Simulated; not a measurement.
**AlTlCl4: field gradients at two levels of theory**

Cell: a Materials Project structure (computed, not necessarily an observed phase), taken as it stands.

```cif
data_AlTlCl4
_symmetry_space_group_name_H-M 'Pnma'
_symmetry_Int_Tables_number 62
_cell_length_a 10.8047
_cell_length_b 7.0311
_cell_length_c 9.3074
_cell_angle_alpha 90.000
_cell_angle_beta 90.000
_cell_angle_gamma 90.000
loop_
_atom_site_label
_atom_site_type_symbol
_atom_site_symmetry_multiplicity
_atom_site_Wyckoff_symbol
_atom_site_fract_x
_atom_site_fract_y
_atom_site_fract_z
Al Al 4 c 0.4353 0.2500 0.3139
Tl Tl 4 c 0.6882 0.7500 0.1893
Cl9 Cl 8 d 0.4256 0.4971 0.1788
Cl10 Cl 4 c 0.2783 0.2500 0.4536
Cl16 Cl 4 c 0.8928 0.7500 0.9269
```

One atom of each set is listed.

First run. The numbers come from a DFT calculation (PBE, plane waves and PAW, scalar-relativistic, 420 eV cutoff, Γ-centred 3×4×3 k-points, Fermi–Dirac smearing 0.02 eV).

```json
{"site": "Al", "V_zz (10²¹ V/m²)": "-0.37", "η": "0.24"}
{"site": "Tl", "V_zz (10²¹ V/m²)": "-5.58", "η": "0.21"}
{"site": "Cl9", "V_zz (10²¹ V/m²)": "10.77", "η": "0.18"}
{"site": "Cl10", "V_zz (10²¹ V/m²)": "11.48", "η": "0.15"}
{"site": "Cl16", "V_zz (10²¹ V/m²)": "13.27", "η": "0.03"}
```

Second run. The same atoms and settings, except that the functional is r2SCAN and the cutoff is 500 eV.

Problem. Given the first result, estimate the second.

Solution. 

```
site   V_zz     η  change of V_zz
  Al  -0.36  0.21           +0.01
  Tl  -5.23  0.22           +0.35
 Cl9  10.16  0.16           -0.61
Cl10  10.74  0.16           -0.74
Cl16  12.31  0.03           -0.96
```

The largest change of V_zz is on Cl16, from 13.27 to 12.31. In per cent, |V_zz| changes by -6 on Tl, -7 to -6 on Cl (all sites that start above 0.5).

Spin–orbit coupling is left out, which by the program's warning shifts gradients at and beside Tl by some per cent, and by up to a factor of two.
For the second run: With these PAW files V_zz is typically within 2 to 3 % of all-electron values, but misses above 10 % occur on Al.

Run times: of two timed runs behind this (inputs of 24 atoms), the shorter took 2.6 min of wall time and the longer 5.4 min, on one thread of Arm Neoverse N1. Launch command: `dft run input.yaml --threads 1 --pin off --max-ram 2560MiB --backend cpu --events-out ev --progress --plain --runs-dir out`. The hosts were shared, and the program was a development build.
